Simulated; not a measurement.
Working through a single point from an input typed as a dict of ScPIr, space group P-62m

With the program's Python interface.

Run as a notebook:

```python
import dft as az
import numpy as np
```

```python
inputs = {
    "crystal": {
        "lattice": [[6.346345, 0.0, 0.0], [-3.173173, 5.496096, 0.0], [0.0, 0.0, 3.914126]],
        "atoms": [
            {"symbol": "Sc", "position": [0.0, 0.419467, 0.5]},
            {"symbol": "Sc", "position": [0.580533, 0.580533, 0.5]},
            {"symbol": "Sc", "position": [0.419467, 0.0, 0.5]},
            {"symbol": "P", "position": [0.666667, 0.333333, 0.0]},
            {"symbol": "P", "position": [0.333333, 0.666667, 0.0]},
            {"symbol": "P", "position": [0.0, 0.0, 0.5]},
            {"symbol": "Ir", "position": [0.0, 0.750343, 0.0]},
            {"symbol": "Ir", "position": [0.249657, 0.249657, 0.0]},
            {"symbol": "Ir", "position": [0.750343, 0.0, 0.0]},
        ],
    },
    "kpoints": {"mp_grid": {"grid": [4, 4, 6]}},
    "hamiltonian": {"xc": "pbe"},
    "scf": {"occupations": {"method": "cold", "width": 0.1}},
    "basis": {"ecutwfc": 510},
    "output": {"stress": True, "eigenvalues": True},
}

result = az.Session.from_dict(inputs).plan(threads=1).execute()
report = result.report
```

    DeckWarning: the atoms were moved onto the symmetric positions of the space group found under crystal.symmetry.tolerance 1.0e-5 (fractional; no operation is sought that the atoms, as they stand in a [...]

```python
result.unlabelled_reasons
```

    ['no_forces']

```python
report["kweights"]
```

    [0.010416666666666666, 0.020833333333333332, 0.020833333333333332, 0.010416666666666666, 0.0625,
     0.125, 0.125, 0.0625, 0.03125, 0.0625, 0.0625, 0.03125, 0.0625, 0.125, 0.125, 0.0625]

```python
n_atoms = len(report["lattice"]["sites"])
print("F =", round(report["free_energy_ev"], 4), "eV for", n_atoms, "atoms")
print("E(sigma -> 0) =", round(report["energy_sigma0_ev"], 4), "eV, TS =", round(report["entropy_ts_ev"], 5), "eV")
print("closed by", report["closed_by"], "after", report["n_iterations"], "iterations")
```

    F = -44491.1872 eV for 9 atoms
    E(sigma -> 0) = -44491.1855 eV, TS = 0.00513 eV
    closed by deck_thresholds after 8 iterations

```python
print("band  energy (eV)  occupation, at k =", report["kpoints_frac"][0])
for band, (e, occ) in enumerate(zip(report["eigenvalues_ev"][0], report["occupations"][0]), start=1):
    print(f"{band:4d} {e:12.4f} {occ:9.4f}")
```

    band  energy (eV)  occupation, at k = [0.0, 0.0, 0.0]
       1     -75.3467    2.0000
       2     -75.3321    2.0000
       3     -75.3321    2.0000
       4     -32.5948    2.0000
       5     -32.4514    2.0000
       6     -32.4514    2.0000
       7     -32.3348    2.0000
       8     -32.2787    2.0000
       9     -32.2787    2.0000
      10     -32.2666    2.0000
      11     -32.2666    2.0000
      12     -32.2346    2.0000
      13     -32.0818    2.0000
      14     -32.0502    2.0000
      15     -32.0502    2.0000
      16     -11.1649    2.0000
      17     -11.0665    2.0000
      18     -11.0665    2.0000
      19     -11.0484    2.0000
      20     -11.0110    2.0000
      21     -11.0110    2.0000
      22     -10.9537    2.0000
      23     -10.8897    2.0000
      24     -10.8897    2.0000
      25       3.6548    2.0000
      26       5.2204    2.0000
      27       5.8081    2.0000
      28      10.3141    2.0000
      29      10.3157    2.0000
      30      10.3157    2.0000
      31      11.0315    2.0000
      32      11.0315    2.0000
      33      11.7514    2.0000
      34      12.2182    2.0000
      35      12.2182    2.0000
      36      12.3517    2.0000
      37      12.7663    2.0000
      38      12.7663    2.0000
      39      13.4501    2.0000
      40      13.4501    2.0000
      41      13.8332    2.0000
      42      14.2441    2.0000
      43      14.3562    2.0000
      44      14.3562    2.0000
      45      15.0944    2.0000
      46      15.0944    2.0000
      47      16.8309    2.0466
      48      16.8812    2.1320
      49      17.1033    0.2814
      50      17.2251    0.0030
      51      17.2251    0.0030
      52      17.5318    0.0000
      53      18.1583    0.0000
      54      18.1583    0.0000
      55      18.6709    0.0000
      56      18.6709    0.0000
      57      19.5355    0.0000
      58      19.6508    0.0000
      59      19.6508    0.0000
      60      19.8896    0.0000

```python
# pressure is a third of the trace
stress = np.array(report["stress_gpa"])
print(f"pressure {np.trace(stress) / 3:.3f} GPa")
np.round(stress, 3) + 0.0
```

    pressure 1.514 GPa
    array([[1.551, 0.   , 0.   ],
           [0.   , 1.551, 0.   ],
           [0.   , 0.   , 1.44 ]])

```python
edges = report.get("band_edges_ev")
if edges:
    print(f"band edges on the mesh: {edges[0]:.3f} and {edges[1]:.3f} eV, gap {edges[1] - edges[0]:.3f} eV")
else:
    print("no band edges reported (a metal, or a gap too narrow for this smearing); Fermi level", round(report["fermi_energy_ev"], 3), "eV")
```

    no band edges reported (a metal, or a gap too narrow for this smearing); Fermi level 17.054 eV

Notes:
- Absolute energies stand on the zero of these potentials, so only differences at equal settings mean something. A total without «per atom» is that of the cell as typed.
- The computed bands are complete only to about 2.8 eV above the Fermi level.
- For a metal this k-point mesh is coarse: on a finer one energies can move by several to tens of meV an atom and pressures by half a GPa or more, differences at one mesh by less.
- Only differences from the Fermi energy are physical; the zero of the scale is a convention.
- Pressure is positive in compression.
- This cell is a computed structure, which may not be the phase found in nature.
- Levels are Kohn-Sham eigenvalues on this mesh, without spin-orbit coupling.
- Warnings are shown shortened and without file and line.
- The whole script took 17 s on 1 thread of Arm Neoverse V2 (shared host), peak memory 0.5 GiB.

(Lines on the test bed's own set-up are left out of the output.)
